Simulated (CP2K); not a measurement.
Crystal: KNbO3.

```
Nb K O
1.0
     4.02918    0.00000    0.00000
     0.00000    4.02918    0.00000
     0.00000    0.00000    4.02918
Nb K O
1 1 3
Direct
  0.50000 0.50000 0.50000
  0.00000 0.00000 0.00000
  0.50000 0.50000 0.00000
  0.50000 0.00000 0.50000
  0.00000 0.50000 0.50000
```

Measurements of this composition are mostly on another form, of space group No. 38.

Program: CP2K 2026.2. Alike in all runs: task single point; potentials or basis POTENTIAL_UZH Nb GTH-PBE-q13, K GTH-PBE-q9, O GTH-PBE-q6; DZVP-MOLOPT-PBE-GTH basis; no spin polarisation; cell as given; k mesh 7 × 7 × 7; smearing fermi-dirac 0.05 eV.

Q: Order these runs on this cell by their pressure, lowest first.
A. level MS2
B. level PW91
C. level revPBE
D. level LDA

A: D (-6.6 GPa), A (-2.2 GPa), B (1.1 GPa), C (4.1 GPa).

Caveats: the potentials were made for another functional, which shifts forces and pressure; the basis of atomic orbitals isn't converged, which shifts pressures, moduli and gaps.

Runs at the PBE level aren't shown here.

Wall-clock times with 5 atoms in the input: LDA single point, 2.3 min; PW91 single point, 2.3 min; revPBE single point, 2.5 min; MS2 single point, 5.8 min. They ran on one thread of Arm Neoverse N1. This isn't a like-for-like benchmark. The hosts were shared, so the times are rough.
